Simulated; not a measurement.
# GaP: a jump of H

Method: DFT PBE, scalar-relativistic, plane waves, PAW. Settings: 420 eV cutoff, 2×3×3 k-mesh, shifted by half a step, Gaussian smearing of 0.02 eV, no spin polarisation.

Host crystal, relaxed:

```yaml
crystal:
  lattice:
    - [3.88110, 0.00000, 0.00000]
    - [-1.94055, 3.36113, 0.00000]
    - [0.00000, 0.00000, 6.39383]
  atoms:
    - { symbol: Ga, position: [0.66667, 0.33333, 0.49995] }
    - { symbol: Ga, position: [0.33333, 0.66667, 0.99995] }
    - { symbol: P, position: [0.66667, 0.33333, 0.87405] }
    - { symbol: P, position: [0.33333, 0.66667, 0.37405] }
```

In a supercell of 12 host sites with charge -1, interstitial H hops to an equivalent place, moving 3.20 Å between the relaxed ends. Climbing-image nudged elastic band at fixed cell with images 0 (start) to 6 (end), the path measured over all atoms, converged to 0.05 eV/Å; the order of the saddle wasn't checked, and the small cell leaves errors of about a tenth of an eV. Zero-point motion and tunnelling, which matter for H, are left out.

Supercell rows in host cell vectors: 0 0 1; -2 -1 0; 1 -1 0. H was set at (0.000, 0.000, 0.429) of the host cell.

At the relaxed start H has 1 Ga at 1.70 Å.

(1) How high is the barrier, and where does the atom pass?

## Answers

(1) 1.01 eV at image 3, where H has 1 Ga at 2.21 Å, 2 Ga at 2.22 Å, 3 P at 2.39 Å.

Cost: 1 run of about 7.8 core-minutes, on Arm Neoverse V2 (shared hosts).